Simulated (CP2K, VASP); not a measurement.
Given: the input of a run of VASP 6.6.1 on BRh. The cell comes from a database or a generator and needn't be the stable form of this composition.

File INCAR:

```
PREC = Accurate
ENCUT = 500
EDIFF = 1E-6
ISMEAR = 0
SIGMA = 0.1
LREAL = False
LASPH = True
NELM = 60
ALGO = Fast
ISIF = 2
LWAVE = False
LCHARG = True
GGA = CA
LELF = True
LVHAR = True
NBANDS = 20
```

The input KPOINTS:

```
Automatic mesh
0
Gamma
  9 9 7
```

Contents of POSCAR:

```
BRh
3.3771
    0.999991199905      0.000000000000      0.000000000000
   -0.499995599953      0.866017782683      0.000000000000
    0.000000000000      0.000000000000      1.212781635131
Rh B
2 2
Direct
    0.3333333333      0.6666666667      0.2500000000
    0.6666666667      0.3333333333      0.7500000000
    0.0000000000      0.0000000000      0.5000000000
    0.0000000000      0.0000000000      0.0000000000
```

Potentials or basis: VASP PAW LDA potentials, release 64 (Rh, B).

Launch:

```bash
$ cat potpaw_LDA.64/Rh/POTCAR potpaw_LDA.64/B/POTCAR > POTCAR
$ mpirun -np 1 vasp_std > vasp.out
```

Problem. Translate it to CP2K 2026.2. Potentials or basis there: GTH_POTENTIALS Rh GTH-PADE-q17, B GTH-PADE-q3; TZVP-MOLOPT-PBE-GTH basis.

Solution. As run (cutoffs and basis follow the program's own potentials, and thresholds, step limits or extra output files can differ):

brh_scf.inp

```
&GLOBAL
  PROJECT brh_scf
  RUN_TYPE ENERGY_FORCE
  PRINT_LEVEL LOW
&END GLOBAL
&FORCE_EVAL
  METHOD QS
  STRESS_TENSOR ANALYTICAL
  &DFT
    BASIS_SET_FILE_NAME BASIS_MOLOPT_UZH
    POTENTIAL_FILE_NAME GTH_POTENTIALS
    &MGRID
      CUTOFF 450
      REL_CUTOFF 60
      NGRIDS 4
    &END MGRID
    &QS
      METHOD GPW
      EPS_DEFAULT 1.0E-10
    &END QS
    &KPOINTS
      SCHEME MONKHORST-PACK 9 9 7
      GAMMA_CENTERED T
      SYMMETRY T
      SYMMETRY_BACKEND SPGLIB
    &END KPOINTS
    &SCF
      SCF_GUESS ATOMIC
      EPS_SCF 1.0E-6
      MAX_SCF 100
      ADDED_MOS 20
      CHOLESKY OFF
      EPS_EIGVAL 1.0E-7
      &DIAGONALIZATION ON
        ALGORITHM STANDARD
      &END DIAGONALIZATION
      &MIXING ON
        METHOD BROYDEN_MIXING
        ALPHA 0.4
        BETA 1.5
        NBUFFER 8
      &END MIXING
      &SMEAR ON
        METHOD GAUSSIAN
        SIGMA [eV] 0.1
      &END SMEAR
    &END SCF
    &XC
      &XC_FUNCTIONAL
        &LDA_X
        &END LDA_X
        &LDA_C_PW
        &END LDA_C_PW
      &END XC_FUNCTIONAL
    &END XC
    &PRINT
      &KPOINTS ON
      &END KPOINTS
      &MULLIKEN ON
      &END MULLIKEN
      &MO ON
        ENERGIES T
        OCCUPATION_NUMBERS T
        &EACH
          QS_SCF 0
        &END EACH
        ADD_LAST NUMERIC
      &END MO
    &END PRINT
  &END DFT
  &SUBSYS
    &CELL
      A 3.3770702812 0.0000000000 0.0000000000
      B -1.6885351406 2.9246286539 0.0000000000
      C 0.0000000000 0.0000000000 4.0956848600
      PERIODIC XYZ
    &END CELL
    &COORD
      SCALED
      Rh  0.3333333333 0.6666666667 0.2500000000
      Rh  0.6666666667 0.3333333333 0.7500000000
      B   0.0000000000 0.0000000000 0.5000000000
      B   0.0000000000 0.0000000000 0.0000000000
    &END COORD
    &KIND Rh
      BASIS_SET TZVP-MOLOPT-PBE-GTH-q17
      POTENTIAL GTH-PADE-q17
    &END KIND
    &KIND B
      BASIS_SET TZVP-MOLOPT-PBE-GTH-q3
      POTENTIAL GTH-PADE-q3
    &END KIND
    &PRINT
      &ATOMIC_COORDINATES ON
      &END ATOMIC_COORDINATES
      &CELL ON
      &END CELL
    &END PRINT
  &END SUBSYS
  &PRINT
    &FORCES ON
    &END FORCES
    &STRESS_TENSOR ON
    &END STRESS_TENSOR
  &END PRINT
&END FORCE_EVAL
```

Potentials or basis: GTH_POTENTIALS Rh GTH-PADE-q17, B GTH-PADE-q3; TZVP-MOLOPT-PBE-GTH basis.

The run is started by

```bash
$ OMP_NUM_THREADS=1 cp2k.psmp -i brh_scf.inp -o brh_scf.out
```

Both were run:

|  | VASP | CP2K |
| --- | --- | --- |
| Pressure | -9.2 GPa | -19.0 GPa |

The potentials hold 24 and 40 valence electrons a cell.

The two programs' LDA may be different fits to the electron gas.

The two runs disagree by more than potentials and bases usually give (in gap, levels, pressure or energy); the cause wasn't traced.

Pressure is positive in compression.

Wall times: LDA single point in CP2K, 2.1 min on one thread of Arm Neoverse V2. Each time covers all that its run computed. The hosts were shared with other jobs.
